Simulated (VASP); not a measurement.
Here is a VASP 6.6.1 calculation.

File INCAR:

```
SYSTEM = BaO
PREC = Accurate
ENCUT = 600
EDIFF = 1E-7
ISMEAR = 0
SIGMA = 0.02
LREAL = .False.
LASPH = .True.
NELM = 80
ALGO = Fast
ISIF = 3
LWAVE = .False.
LCHARG = .False.
GGA = PE
IBRION = 2
NSW = 90
EDIFFG = -0.005
```

KPOINTS

```
Automatic mesh
0
Gamma
  9 9 4
  0 0 0
```

Contents of POSCAR:

```
BaO
1.0
    3.8186334600      0.0000000000      0.0000000000
   -1.9093167300      3.3070335900      0.0000000000
    0.0000000000      0.0000000000      6.6541991900
Ba O
2 2
Direct
    0.3333333300      0.6666666700      0.2500000000
    0.6666666700      0.3333333300      0.7500000000
    0.0000000000      0.0000000000      0.5000000000
    0.0000000000      0.0000000000      0.0000000000
```

Potentials or basis: VASP PAW PBE potentials, release 64 (Ba_sv, O).

Launch:

```console
$ cat potpaw_PBE.64/Ba_sv/POTCAR potpaw_PBE.64/O/POTCAR > POTCAR
$ mpirun -np 1 vasp_std > vasp.out
```

(1) Estimate the relaxed cell.

(2) Estimate the relaxed volume.

(3) Estimate the band gap on the k mesh.

Answers

(1) a = 3.846 Å, b = 3.846 Å, c = 6.685 Å, α = 90.00°, β = 90.00°, γ = 120.00°.

(2) 21.41 Å³/atom.

(3) 2.41 eV, indirect (least direct gap 2.51 eV).

Caveat: spin-orbit coupling is left out, which moves the levels of the heavy elements; an odd mesh through Γ misses points on the zone boundary, where band edges often lie.

Run time: the PBE cell relaxation behind this (4 atoms in its input) took 4.4 min (wall time) on one MPI rank of Intel Xeon Platinum 8259CL (Skylake/Cascade Lake). The host was shared, so the time is rough.
